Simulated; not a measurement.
The system is VO2.

```
V O
1.0
     6.01500   -1.84650    0.00000
     6.01500    1.84650    0.00000
    -1.78036    0.00000    6.16820
V O
4 8
Direct
  0.09800 0.09800 0.70000
  0.90200 0.90200 0.30000
  0.19500 0.19500 0.27500
  0.80500 0.80500 0.72500
  0.26200 0.26200 0.62700
  0.73800 0.73800 0.37300
  0.06600 0.06600 0.40500
  0.93400 0.93400 0.59500
  0.13700 0.13700 0.00900
  0.86300 0.86300 0.99100
  0.35800 0.35800 0.27100
  0.64200 0.64200 0.72900
```

```yaml
Program: an electronic-structure code
Task: relaxation of cell and atoms
Functional: PBEsol
Potentials_or_basis: built-in PAW
Cutoff: "420 eV (not typed: the program's choice for these potentials)"
k_mesh: 8 × 8 × 5
Occupations: fermi-dirac, width 0.05 eV
Spin: collinear spin, ferromagnetic start
Starting_moments: "[2.0, 2.0, 2.0, 2.0, 0.0, 0.0, 0.0, 0.0, 0.0, 0.0, 0.0, 0.0] μB"
```

At the start: volume 11.42 Å³/atom.

Question: How do energy, volume and symmetry change on relaxing?

Answer: It ends after 12 steps and the volume is 11.04 Å³/atom (-3.3 %); space group C2/m (No. 12, to 0.05 Å); moment 4.00 μB per cell.

The path:
| step | energy change (eV) | largest force (eV/Å) | volume (Å³) |
| --- | --- | --- | --- |
| 1 | 0.0000 | 2.9739 | 137.02 |
| 2 | -0.6694 | 1.7483 | 135.62 |
| 3 | -1.0496 | 0.4637 | 133.92 |
| 4 | -1.0544 | 1.0473 | 132.97 |
| 5 | -1.1289 | 0.0813 | 132.72 |
| 6 | -1.1320 | 0.0253 | 132.69 |
| 7 | -1.1323 | 0.0159 | 132.68 |
| 8 | -1.1324 | 0.0050 | 132.67 |
| 9 | -1.1159 | 0.0060 | 132.67 |
| 10 | -1.1169 | 0.0090 | 132.49 |
| 11 | -1.1168 | 0.0048 | 132.52 |
| 12 | -1.1161 | 0.0048 | 132.52 |

Final structure:
```xyz
12
Lattice="5.9305 -1.8494 -0.0436 5.9305 1.8494 -0.0436 -1.8000 0.0000 6.0543" Properties=species:S:1:pos:R:3 pbc="T T T"
V    -0.0781    0.0000    4.2551
V    10.1391    0.0000    1.7121
V     1.8490    0.0000    1.7076
V     8.2121    0.0000    4.2596
O     1.9722    0.0000    3.9411
O     8.0889    0.0000    2.0261
O     0.0392    0.0000    2.2016
O    10.0218    0.0000    3.7656
O     1.6463    0.0000    0.0218
O     8.4148    0.0000    5.9453
O     3.8097    0.0000    1.7821
O     6.2513    0.0000    4.1851
```

Caveat: the plane-wave basis is chosen anew once the cell has moved, so the energies of steps on either side of that aren't comparable; the pressure holds a Pulay correction of +0.8 GPa for the finite cutoff; the PAW data sets come from PBE, with cores solved anew for the run's functional, which leaves a small shift of forces and pressure.

Run time: the PBEsol cell relaxation behind this (12 atoms in its input) needed 11 min on 4 threads of Intel Xeon Platinum 8259CL (Skylake/Cascade Lake), with a peak memory of 1.5 GiB. The command was `dft run input.yaml --threads 4 --pin off --max-ram 11264MiB --backend cpu --events-out ev --progress --plain --runs-dir out`. The host was shared, so the time is rough. The program was a development build.
